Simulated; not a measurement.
Crystal: YN.

```
Y N
1.0
     0.00000    2.64799    2.64799
     2.64799    0.00000    2.64799
     2.64799    2.64799    0.00000
Y N
1 1
Direct
  0.00000 0.00000 0.00000
  0.25000 0.25000 0.25000
```

The cell comes from a database or a generator and needn't be the stable form of this composition.

* Program: an electronic-structure code
* Task: single point
* Functional: PBE
* Potentials or basis: built-in PAW
* Cutoff: 420 eV (not typed: the program's choice for these potentials)
* k mesh: 9 × 9 × 9
* Occupations: fermi-dirac, width 0.05 eV
* Spin: no spin polarisation

On this cell: pressure -1.1 GPa; largest force zero by symmetry; band gap on the k mesh 2.10 eV, indirect (least direct gap 2.32 eV).

The same run follows on a disturbed copy (atoms moved at random, drawn with an rms of 0.05 Å):

```
CELL_PARAMETERS angstrom
0.00000 2.64799 2.64799
2.64799 0.00000 2.64799
2.64799 2.64799 0.00000
ATOMIC_POSITIONS crystal
Y 0.00642 0.00506 0.99128
N 0.24980 0.25793 0.24602
```

What does the disturbed cell give?

The energy moves by +1.0 meV/atom; pressure -1.1 GPa; largest force 0.176 eV/Å; band gap on the k mesh 2.09 eV, indirect (least direct gap 2.31 eV).

Forces on the atoms (eV/Å):
```
Y    0.156 -0.034 -0.075
N   -0.156  0.034  0.075
```

Stress tensor (GPa, compression positive):
```
-1.07  0.24  0.11
 0.24 -1.05 -0.50
 0.11 -0.50 -1.05
```

Caveats: odd divisions of the mesh miss points on the zone boundary, where band edges often lie, so the gap on the mesh can be too wide.

A k mesh can miss the band edges.

Run times: of two timed runs behind this (PBE single point; inputs of 2 atoms), the shorter took 2.8 s of wall time and the longer 21 s, on 2 threads of AMD EPYC (Zen 3). Launch command: `dft run input.yaml --threads 2 --pin off --max-ram 5120MiB --backend cpu --events-out ev --progress --plain --runs-dir out`. The hosts were shared with other jobs. The program was a development build.
